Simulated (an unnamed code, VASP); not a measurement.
FeO (Wuestite) in VASP and in the unnamed code

The input INCAR:

```
PREC     = Accurate       # precision mode
ENCUT    = 520            # plane-wave cutoff, eV
EDIFF    = 1E-6           # SCF threshold, eV
ISMEAR   = -1             # smearing method
SIGMA    = 0.05           # smearing width, eV
LREAL    = False          # projectors in reciprocal space
LASPH    = True           # aspherical terms in the spheres
NELM     = 100            # most SCF steps
ALGO     = Normal         # electronic algorithm
ISIF     = 2              # what is computed and relaxed
LWAVE    = False          # write WAVECAR
LCHARG   = False          # write CHGCAR
GGA      = PE             # functional
NBANDS   = 14             # bands
```

KPOINTS

```
regular mesh
0
Gamma
  11 11 11
```

Contents of POSCAR:

```
FeO
1.0
    0.0000000000      2.1554000000      2.1554000000
    2.1554000000      0.0000000000      2.1554000000
    2.1554000000      2.1554000000      0.0000000000
Fe O
1 1
Direct
    0.0000000000      0.0000000000      0.0000000000
    0.5000000000      0.5000000000      0.5000000000
```

Contents of input.yaml:

```yaml
crystal:
  lattice:
    - [0.0, 2.1554, 2.1554]
    - [2.1554, 0.0, 2.1554]
    - [2.1554, 2.1554, 0.0]
  atoms:
    - { symbol: Fe, position: [0.0, 0.0, 0.0] }
    - { symbol: O, position: [0.5, 0.5, 0.5] }
hamiltonian:
  xc: pbe
  pseudopotentials: { kind: paw }
kpoints:
  mp_grid: { grid: [11, 11, 11] }
scf:
  occupations: { method: fermi_dirac, width: 0.05 }
output:
  forces: true
  stress: true
  eigenvalues: true
```

Alike in both runs: task single point; functional PBE; k mesh 11 × 11 × 11; occupations fermi-dirac, width 0.05 eV; no spin polarisation.

|  | VASP | unnamed code |
| --- | --- | --- |
| version | VASP 6.6.1 | unnamed code |
| potentials or method | VASP PAW PBE potentials, release 64 (Fe, O) | unnamed-code PAW |
| plane-wave cutoff (eV) | 520 | 420 |
| valence electrons in the cell | 14 | 22 |

```csv
,VASP,unnamed code,unnamed code less VASP
gap on the k mesh at the Fermi level (eV),none,none,-
pressure (GPa),-25.4,-25.7,-0.31
```

A gap of «none» marks a metal or a gap that the smearing closes. The two sets of potentials don't hold the same shells in valence.

Caveats: the run has no spin polarisation; semilocal functionals often make such compounds metallic where correlation or magnetic order opens a gap, which also shifts bond lengths; so large a pressure means that the cell lies far from this level's equilibrium, or that cutoff or potentials fall short (VASP); the pressure holds a Pulay correction of +0.7 GPa for the finite cutoff (unnamed code). Spin polarisation is off, so any magnetic state and its effect on volume and gap are missing.

How long it took:

|  | VASP | unnamed code |
| --- | --- | --- |
| wall time | not given | 0.57 s |
| run on | 1 core | 2 threads |
| processor | AMD EPYC 7R13 | Arm Neoverse V2 |
| launch command | `mpirun -np 1 vasp_std > vasp.out` | `dft run input.yaml --threads 2 --pin off --max-ram 5632MiB --backend cpu --events-out ev --progress --plain --runs-dir out` |

Each run was timed once on a host shared with other jobs, which can slow it. A time includes anything else that the run computed. The unnamed code was a development build. These times show the scale of the cost.
